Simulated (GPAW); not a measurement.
Write an ASE script for GPAW 26.7.0 that does the following.

```yaml
Task: band structure
Functional: PBEsol
Potentials_or_basis: PAW data sets generated in the run's folder for this functional
Cutoff: 600 eV
Basis: pw
k_mesh: 7 × 7 × 7
Occupations: fermi-dirac, width 0.05 eV
Spin: spin-orbit coupling, no magnetisation
Maxiter: 150
Band_path: GXMGRX,MR
Band_points: 100
spin_axis_theta_degrees: 0
spin_axis_phi_degrees: 0
Soc_after_scf: second variation
```

The system is Ti3Sn.

```
Sn Ti
1.0
     4.15693    0.00000    0.00000
     0.00000    4.15693    0.00000
     0.00000    0.00000    4.15693
Sn Ti
1 3
Direct
  0.00000 0.00000 0.00000
  0.00000 0.50000 0.50000
  0.50000 0.00000 0.50000
  0.50000 0.50000 0.00000
```

Measurements of this composition are mostly on another form, of space group No. 194.

One way to write it, as run:

run.py

```python
import numpy as np
from ase import Atoms
from ase.dft.bandgap import bandgap
from ase.io import write
from ase.units import GPa
from gpaw import GPAW, PW, setup_paths
from gpaw.spinorbit import soc_eigenstates

setup_paths.insert(0, '.')

atoms = Atoms(['Sn', 'Ti', 'Ti', 'Ti'],
              cell=[[4.15692889, 0.0, 0.0],
                    [0.0, 4.15692889, 0.0],
                    [0.0, 0.0, 4.15692889]],
              scaled_positions=[[0.0, 0.0, 0.0],
                                [0.0, 0.5, 0.5],
                                [0.5, 0.0, 0.5],
                                [0.5, 0.5, 0.0]],
              pbc=True)

calc = GPAW(mode=PW(600),
            xc='PBEsol',
            kpts={'size': (7, 7, 7), 'gamma': True},
            occupations={'name': 'fermi-dirac', 'width': 0.05},
            nbands=44,
            convergence={'density': 1e-05, 'energy': 1e-05},
            maxiter=150,
            txt='gpaw.txt')
atoms.calc = calc
energy = atoms.get_potential_energy()
forces = atoms.get_forces()
stress = atoms.get_stress()
calc.write('gs.gpw')
write('result.traj', atoms)
print(f'Energy: {energy:.6f} eV')
print('Forces (eV/A):')
print(forces.round(4))
print('Stress (GPa):', (stress / GPa).round(3))
print('Fermi level:', round(calc.get_fermi_level(), 4), 'eV')
print(f'Gap: {bandgap(calc)[0]:.4f} eV, direct: {bandgap(calc, direct=True)[0]:.4f} eV')

path = atoms.cell.bandpath('GXMGRX,MR', npoints=100, eps=1e-4)
bs_calc = calc.fixed_density(kpts=path, symmetry='off', nbands=63,
                             convergence={'bands': 'CBM+6.0', 'eigenstates': 1e-6}, txt='bands.txt')
bs = bs_calc.band_structure()
bs.write('bs.json')
print(f'Gap on the path: {bandgap(bs_calc)[0]:.4f} eV')

soc = soc_eigenstates(bs_calc, theta=0, phi=0)
np.savetxt('soc_bands.dat', soc.eigenvalues(), fmt='%.4f')
mesh = soc_eigenstates('gs.gpw', theta=0, phi=0)
np.savetxt('soc_mesh.dat', mesh.eigenvalues(), fmt='%.4f')
print('Fermi level with spin-orbit coupling:', round(mesh.fermi_level, 4), 'eV')
```

Potentials or basis: PAW data sets generated in the run's folder for this functional, pw.

The run is started by

```sh
$ gpaw-setup -f PBEsol Sn Ti
$ OMP_NUM_THREADS=1 python run.py
```

Results of the run:

```json
{
  "Pressure": "-4.1 GPa",
  "Band gap along the path": "none (metal or under the smearing width)"
}
```

Caveat: spin-orbit coupling was added after a scalar SCF, so levels and gaps hold it while energy, forces, pressure and moments don't; this program's spin-orbit splittings come out too wide for heavy elements.

Wall time 2.6 min on 1 thread of Arm Neoverse V2 (shared host), peak memory 0.7 GiB.
